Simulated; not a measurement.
A series in volume scale on TaRu

Periodic Kohn-Sham DFT of a crystal at fixed atoms, scaled to volume_scale times the given cell; pressure positive in compression, energy less spherical unpolarised free atoms, largest_vzz the field gradient of largest size among the nuclei. The results are calculated, by an electronic-structure code.

The cell before it is scaled or strained (space group P4/mmm, No. 123):
```
CELL_PARAMETERS angstrom
3.05300 0.00000 0.00000
0.00000 3.05300 0.00000
0.00000 0.00000 3.38900
ATOMIC_POSITIONS crystal
Ta 0.50000 0.50000 0.50000
Ru 0.00000 0.00000 0.00000
```

Settings of every row: method all-electron LAPW; functional PBE; relativity scalar; k mesh 11x11x10; filling fermi-dirac; smearing width 0.05 eV; basis error target 0.5 meV/atom; nucleus gaussian.

Atom start moment: 0 on all atoms.

Limits: no spin-orbit coupling on heavy atoms.

```csv
row,volume scale,V (Å³/atom),pressure (GPa),energy less free atoms (eV/atom)
1,0.9405,14.854,21.953,-9.7217
2,0.98,15.478,?,?
3,1,15.794,3.44,-9.7933
4,1.02,16.11,-1.608,-9.7951
5,1.06,16.742,-10.261,-9.7711
```

Question: what pressure and energy less free atoms should row 2 give?

Worked fit of pressure. Take u = (V_r/V)^(2/3) − 1 with V_r = 15.952 Å³ an atom, which is twice the finite (Eulerian) strain; such expansions in the strain, on which the Birch-Murnaghan equation of state is built, carry the rest volume and the bulk modulus. The shown rows have u = 0.04869, 0.00666, -0.00655, -0.03171. Least squares give pressure = 0.8493 + 383.09 × u + 1033.56 × u² GPa; a straight line predicts inner rows, each left out in turn, worse (root mean square 1.1 against 0.015 GPa). The rows lie off it by 0.001, -0.007, 0.008, -0.002 (root mean square 0.0054 GPa). The pressure vanishes at u = -0.0022, or V = 16.01 Å³ an atom, and there the bulk modulus at fixed shape and fractions is B = −V dP/dV = (2/3)(1 + u) dP/du = 252 GPa. Letting shape and atoms relax would as a rule lower it, by much in layered, chain or molecular crystals. The withheld row has u = 0.02031, so the fit gives 0.8493 + 383.09 × (0.02031) + 1033.56 × (0.02031)² = 9.056 GPa.

The calculation gave 9.038 GPa. The fit lies 0.018 GPa (0.056 % of the column's range) above it; its largest miss of a shown row is 0.008 GPa.

Worked fit of energy less free atoms. Take u = (V_r/V)^(2/3) − 1 with V_r = 15.952 Å³ an atom, which is twice the finite (Eulerian) strain; such expansions in the strain, on which the Birch-Murnaghan equation of state is built, carry the rest volume and the bulk modulus. The shown rows have u = 0.04869, 0.00666, -0.00655, -0.03171. Least squares give energy less free atoms = −9.79545 + 0.1324 × u + 28.387 × u² eV/atom; a straight line predicts inner rows, each left out in turn, worse (root mean square 0.029 against 9.7e-06 eV/atom). All shown rows lie on it to the printed digit. Its lowest point lies at u = -0.0023, or V = 16.01 Å³ an atom, and the curvature there gives the bulk modulus at fixed shape and fractions, B = (4/9)(1 + u)² E″(u)/V = 251 GPa. Letting shape and atoms relax would as a rule lower it, by much in layered, chain or molecular crystals. The withheld row has u = 0.02031, so the fit gives −9.79545 + 0.1324 × (0.02031) + 28.387 × (0.02031)² = -9.7811 eV/atom.

The calculation gave -9.7811 eV/atom. The fit meets it to the printed digit.

Cost: 5 timed runs behind this (inputs of 2 atoms) needed 78 s to 1.7 min of wall time each (median 82 s), on one thread of Arm Neoverse V1. Launch command: `dft run input.yaml --threads 1 --pin off --max-ram 2048MiB --backend cpu --events-out ev --progress --plain --runs-dir out`. The hosts were shared, so the times are rough. The program was a development build.
